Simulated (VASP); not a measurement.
The system is SrBi3.

```
Sr Bi
1.0
     5.05222    0.00000    0.00000
     0.00000    5.05222    0.00000
     0.00000    0.00000    5.05222
Sr Bi
1 3
Direct
  0.00000 0.00000 0.00000
  0.50000 0.50000 0.00000
  0.50000 0.00000 0.50000
  0.00000 0.50000 0.50000
```

The cell is a database's computed one.

```yaml
Program: VASP 6.6.1
Task: relaxation of cell and atoms
Functional: PBEsol
Potentials_or_basis: VASP PAW PBE potentials, release 64 (Sr_sv, Bi_d)
Cutoff: 600 eV
k_mesh: 8 × 8 × 8
Occupations: gaussian, width 0.03 eV
Spin: no spin polarisation
```

At the start: pressure -1.7 GPa; volume 32.24 Å³/atom.

Question: How do energy, volume and symmetry change on relaxing?

Answer: Over 3 steps the energy falls by 6.6 meV/atom and the volume is 31.03 Å³/atom (-3.8 %); space group Pm-3m (No. 221, to 0.05 Å).

The path:
```tsv
step	energy change (eV)	largest force (eV/Å)	pressure (GPa)	volume (Å³)
1	0.0000	0.0000	-1.66	128.96
2	-0.0241	0.0000	0.52	122.81
3	-0.0262	0.0000	0.03	124.11
```

Final structure:
```
Sr Bi
1.0
     4.98807    0.00000    0.00000
     0.00000    4.98807    0.00000
     0.00000    0.00000    4.98807
Sr Bi
1 3
Cartesian
  0.0000 0.0000 0.0000
  2.4940 2.4940 0.0000
  2.4940 0.0000 2.4940
  0.0000 2.4940 2.4940
```

Caveat: the PAW data sets were made with another functional, which shifts forces and pressure a little.

The PBEsol cell relaxation behind this (4 atoms in its input) took 3.7 min of wall time on one MPI rank of Intel Xeon 6975P-C (Granite Rapids). Command: `mpirun -np 1 vasp_std > vasp.out`. The host was shared, so the time is rough.
